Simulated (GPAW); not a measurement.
NiSe (Sederholmite):

```
CELL_PARAMETERS angstrom
3.66130 0.00000 0.00000
-1.83065 3.17078 0.00000
0.00000 0.00000 5.35620
ATOMIC_POSITIONS crystal
Se 0.66667 0.33333 0.75000
Se 0.33333 0.66667 0.25000
Ni 0.00000 0.00000 0.50000
Ni 0.00000 0.00000 0.00000
```

- Program: GPAW 26.7.0
- Task: relaxation of cell and atoms
- Functional: PBE
- Dispersion: D3(BJ)
- Potentials or basis: GPAW PAW data sets (gpaw-data 1.2.1)
- Cutoff: 600 eV
- Basis: pw
- k mesh: 5 × 5 × 3
- Occupations: fermi-dirac, width 0.05 eV
- Spin: collinear spin, ferromagnetic start
- Starting moments: [0.0, 0.0, 1.0, 1.0] μB

At the start: pressure -3.6 GPa; volume 15.55 Å³/atom.

How do energy, volume and symmetry change on relaxing?

Over 7 steps the energy falls by 9.0 meV/atom and the volume is 15.09 Å³/atom (-3.0 %); space group P6_3/mmc (No. 194, to 0.05 Å); moment 0.00 μB per cell.

The path:
```
step  energy change (eV)  largest force (eV/Å)  pressure (GPa)  volume (Å³)
   1              0.0000                0.0000           -3.61        62.18
   2             -0.0057                0.0000           -3.19        61.95
   3             -0.0281                0.0000            0.58        60.08
   4             -0.0286                0.0000            0.44        60.14
   5             -0.0336                0.0000           -0.46        60.53
   6             -0.0354                0.0000           -0.46        60.50
   7             -0.0359                0.0000           -0.14        60.34
```

Final structure:
```yaml
crystal:
  lattice:
    - [3.66859, 0.00000, 0.00000]
    - [-1.83430, 3.17709, 0.00000]
    - [0.00000, 0.00000, 5.17723]
  atoms:
    - { symbol: Se, position: [0.66667, 0.33333, 0.75000] }
    - { symbol: Se, position: [0.33333, 0.66667, 0.25000] }
    - { symbol: Ni, position: [0.00000, 0.00000, 0.50000] }
    - { symbol: Ni, position: [0.00000, 0.00000, 0.00000] }
```

Caveat: the k mesh is coarse (spacing up to 0.40 Å⁻¹), so the values aren't converged; each step starts from the last one's moments, so a moment once lost doesn't come back; the stock nickel data set gives pressures a few GPa off other programs; the run has no moments, though such compounds are often magnetic; a magnetic state may lie lower; the real-space grid changes only in steps as the cell moves; pairwise dispersion overbinds metals, which lowers pressure and volume.

The PBE+D3(BJ) cell relaxation behind this (4 atoms in its input) took 5.1 min on one thread of Arm Neoverse V1. The host was shared with other jobs, which can slow a run.
